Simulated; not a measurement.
**Energy ranking of Sr structures**

Computed with an electronic-structure code, DFT PBEsol, scalar-relativistic, plane waves, PAW. Settings: cutoff 420 eV, Γ-centred meshes no coarser than 0.19 Å⁻¹ for metals and 0.3 Å⁻¹ for insulators (2π included), Gaussian smearing.

These are static lattice energies at zero pressure. Only the structures computed here compete, so a lower one can exist. The k mesh leaves about 4 meV/atom of noise in metals. No run is spin-polarised.

```
 #                 started from         space group  atoms  V (Å³/atom)  ΔE (meV/atom)  gap on mesh (eV)
 1                database cell     Fm-3m (No. 225)      1         51.8              0              0.00
 2                database cell     Im-3m (No. 229)      1         51.0              2              0.00
 3                database cell  P6_3/mmc (No. 194)      4         52.1              3              0.00
 4           samarium (9R) type      R-3m (No. 166)      3         52.2              3              0.00
 5                database cell  P6_3/mmc (No. 194)      2         52.4              5              0.00
 6     beta-tungsten (A15) type     Pm-3n (No. 223)      8         52.4             32              0.00
 7                   omega type    P6/mmm (No. 191)      3         52.1             58              0.00
 8  alpha-gallium type, changed       Fmmm (No. 69)      2         52.7            130              0.00
 9                database cell    I4/mcm (No. 140)      4         55.8            150              0.00
10        simple hexagonal type    P6/mmm (No. 191)      1         51.7            220              0.00
11                beta-tin type  I4_1/amd (No. 141)      2         51.6            259              0.00
12            simple cubic type     Pm-3m (No. 221)      1         52.7            386              0.00
13    alpha-boron type, changed      R-3m (No. 166)     12         70.5            554              0.00
14                 diamond type     Fd-3m (No. 227)      2        103.0           1039              0.00
```

The first two are tied within the noise. The first: Space group Fm-3m (No. 225), cubic, a = 5.919 Å. Around Sr lie 12 Sr at 4.19 Å.

```
Sr
1.0
     0.00000    2.95937    2.95937
     2.95937    0.00000    2.95937
     2.95937    2.95937    0.00000
Sr
1
Direct
  0.00000 0.00000 0.00000
```

The second: Space group Im-3m (No. 229), cubic, a = 4.672 Å. Around Sr lie 8 Sr at 4.05 Å and 6 Sr at 4.67 Å.

Timing: 30 of the runs behind this (PBEsol cell relaxation) took 1.5 s to 13 min of wall time each (median 31 s), on 1 to 4 threads of various Arm Neoverse and Intel Xeon processors (where recorded). Some hosts were shared, so the times are rough. The program was a development build.
